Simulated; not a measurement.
# CdSe with an Se vacancy: gradients before and after relaxing the atoms

Start: a supercell of CdSe (wurtzite type, P6_3mc) built from a COD entry (the entry's cell lengths or inner coordinates differ somewhat from later room-temperature determinations), with all atoms left at the host's positions.

Space group P3m1 (No. 156); a = 8.6000, c = 14.0400 Å, γ = 120.00°.

| site | Wyckoff | site symmetry | x | y | z |
| --- | --- | --- | --- | --- | --- |
| Cd1 | 1a | 3m. | 0.0000 | 0.0000 | 0.0000 |
| Cd2 | 1a | 3m. | 0.0000 | 0.0000 | 0.5000 |
| Cd3 | 3d | .m. | 0.0000 | 0.5000 | 0.0000 |
| Cd4 | 3d | .m. | 0.0000 | 0.5000 | 0.5000 |
| Cd9 | 3d | .m. | 0.1667 | 0.8333 | 0.2500 |
| Cd10 | 3d | .m. | 0.1667 | 0.8333 | 0.7500 |
| Cd15 | 1c | 3m. | 0.6667 | 0.3333 | 0.2500 |
| Cd16 | 1c | 3m. | 0.6667 | 0.3333 | 0.7500 |
| Se17 | 1a | 3m. | 0.0000 | 0.0000 | 0.6925 |
| Se18 | 3d | .m. | 0.0000 | 0.5000 | 0.1925 |
| Se19 | 3d | .m. | 0.0000 | 0.5000 | 0.6925 |
| Se24 | 3d | .m. | 0.1667 | 0.8333 | 0.4425 |
| Se25 | 3d | .m. | 0.1667 | 0.8333 | 0.9425 |
| Se30 | 1c | 3m. | 0.6667 | 0.3333 | 0.4425 |
| Se31 | 1c | 3m. | 0.6667 | 0.3333 | 0.9425 |

One atom of each set is listed.

All values are calculated (DFT, PBE, plane waves and PAW, scalar-relativistic, 420 eV cutoff, Γ-centred 3×3×2 k-points, Fermi–Dirac smearing 0.01 eV, cell charge +2), not measured.

The largest force at the start is 0.90 eV/Å. Relaxing the ions at fixed cell moves them by 0.519 Å at most (atom 1, Cd) and 0.192 Å rms.

```json
{"site": "Cd1", "moved (Å)": "0.519", "first shell before": "3 Se at 2.61 Å", "first shell after": "3 Se at 2.55 Å", "V_zz before (10²¹ V/m²)": "21.0", "η before": "0.00"}
{"site": "Cd2", "moved (Å)": "0.114", "first shell before": "4 Se at 2.61–2.70 Å", "first shell after": "4 Se at 2.61–2.64 Å", "V_zz before (10²¹ V/m²)": "2.26", "η before": "0.00"}
{"site": "Cd3", "moved (Å)": "0.090", "first shell before": "4 Se at 2.61–2.70 Å", "first shell after": "4 Se at 2.58–2.66 Å", "V_zz before (10²¹ V/m²)": "4.04", "η before": "0.18"}
{"site": "Cd4", "moved (Å)": "0.090", "first shell before": "4 Se at 2.61–2.70 Å", "first shell after": "4 Se at 2.61–2.64 Å", "V_zz before (10²¹ V/m²)": "2.23", "η before": "0.51"}
{"site": "Cd9", "moved (Å)": "0.427", "first shell before": "3 Se at 2.61–2.70 Å", "first shell after": "3 Se at 2.56–2.59 Å", "V_zz before (10²¹ V/m²)": "18.66", "η before": "0.09"}
{"site": "Cd10", "moved (Å)": "0.051", "first shell before": "4 Se at 2.61–2.70 Å", "first shell after": "4 Se at 2.61–2.67 Å", "V_zz before (10²¹ V/m²)": "4.59", "η before": "0.04"}
{"site": "Cd15", "moved (Å)": "0.316", "first shell before": "4 Se at 2.61–2.70 Å", "first shell after": "4 Se at 2.55–2.66 Å", "V_zz before (10²¹ V/m²)": "1.35", "η before": "0.00"}
{"site": "Cd16", "moved (Å)": "0.132", "first shell before": "4 Se at 2.61–2.70 Å", "first shell after": "4 Se at 2.61–2.66 Å", "V_zz before (10²¹ V/m²)": "2.79", "η before": "0.00"}
{"site": "Se17", "moved (Å)": "0.024", "first shell before": "4 Cd at 2.61–2.70 Å", "first shell after": "4 Cd at 2.61–2.63 Å", "V_zz before (10²¹ V/m²)": "-1.36", "η before": "0.00"}
{"site": "Se18", "moved (Å)": "0.148", "first shell before": "4 Cd at 2.61–2.70 Å", "first shell after": "4 Cd at 2.59–2.66 Å", "V_zz before (10²¹ V/m²)": "14.05", "η before": "0.39"}
{"site": "Se19", "moved (Å)": "0.036", "first shell before": "4 Cd at 2.61–2.70 Å", "first shell after": "4 Cd at 2.61 Å", "V_zz before (10²¹ V/m²)": "0.23", "η before": "0.65"}
{"site": "Se24", "moved (Å)": "0.057", "first shell before": "4 Cd at 2.61–2.70 Å", "first shell after": "4 Cd at 2.56–2.64 Å", "V_zz before (10²¹ V/m²)": "9.40", "η before": "0.04"}
{"site": "Se25", "moved (Å)": "0.055", "first shell before": "4 Cd at 2.61–2.70 Å", "first shell after": "4 Cd at 2.55–2.67 Å", "V_zz before (10²¹ V/m²)": "8.18", "η before": "0.19"}
{"site": "Se30", "moved (Å)": "0.159", "first shell before": "4 Cd at 2.61–2.70 Å", "first shell after": "4 Cd at 2.55–2.63 Å", "V_zz before (10²¹ V/m²)": "-0.83", "η before": "0.00"}
{"site": "Se31", "moved (Å)": "0.170", "first shell before": "4 Cd at 2.61–2.70 Å", "first shell after": "4 Cd at 2.58–2.66 Å", "V_zz before (10²¹ V/m²)": "-2.05", "η before": "0.00"}
```

Task: What are V_zz and η after the relaxation?

Result: 

```csv
site,V_zz after,η after,change of V_zz
Cd1,24.4,0.00,+3.47
Cd2,-3.04,0.00,-5.30
Cd3,3.77,0.84,-0.27
Cd4,-1.60,0.10,-3.83
Cd9,24.6,0.02,+5.99
Cd10,2.11,0.43,-2.48
Cd15,-7.68,0.00,-9.03
Cd16,4.50,0.00,+1.71
Se17,4.35,0.00,+5.71
Se18,-6.85,0.52,–
Se19,1.12,0.24,–
Se24,7.46,0.41,-1.94
Se25,4.69,0.48,–
Se30,3.60,0.00,+4.43
Se31,-1.50,0.00,+0.55
```

The largest change of V_zz along a kept axis is on Cd15, from 1.35 to -7.68. Small gradients that grow severalfold: Se19 (0.23 to 1.12). In per cent, |V_zz| changes by -54 to +61 on Cd, -27 to -21 on Se (all sites that start above 2, bar those whose gradient vanishes or changes sign or whose main axis turns by over 40°). Where |V_zz| stays above 0.1 and the axes keep their order, η moves most on Cd3, from 0.18 to 0.84. On Cd9, Cd10, Cd4 V_xx and V_yy change places (or their axes turn by over 50°), so the two values of η hide a larger change. V_zz changes sign on Cd2 (same axis), Cd4 (same axis), Se17 (same axis), Cd15 (same axis), Se30 (same axis). On Se18, Se25, Se19 the largest principal value lies along another axis in the second run, so the two V_zz can't be compared directly. The electronic state changes along with the positions (a gap opens), so the changes aren't those of geometry alone. The host's own positions weren't relaxed first, so part of the change far from the defect can be the host's relaxation.

The defect repeats with the cell of 31 atoms, so it feels its images: sites between two images don't show the values beside a lone defect, and zeros or small values of η there can come from the images' arrangement. Cd and Se carry a gradient in the pure host already, so the values there aren't the defect's effect alone. A uniform background compensates the cell's charge.
Before: The run isn't spin-polarised, and a state with spin may lie lower. The defect cell has no gap above 0.1 eV on its mesh, so the values can hang on the smearing and the k-mesh. Without spin–orbit coupling (the program notes it for Cd) the gradients can shift by some per cent, and by up to a factor of two as the program warns. The neighbours have not yet relaxed around the defect (largest force 0.90 eV/Å), and relaxing can change the values around it severalfold.
After: Without spin–orbit coupling (the program notes it for Cd) the gradients can shift by some per cent, and by up to a factor of two as the program warns.

Of two timed runs behind this (inputs of 31 atoms), the shorter took 2.1 min of wall time and the longer 7 min, on 4 threads of Arm Neoverse V1. Launch command: `dft run input.yaml --threads 4 --pin off --max-ram 8192MiB --backend cpu --events-out ev --progress --plain --runs-dir out`. The machines were shared, so the times are rough. The program was a development build.
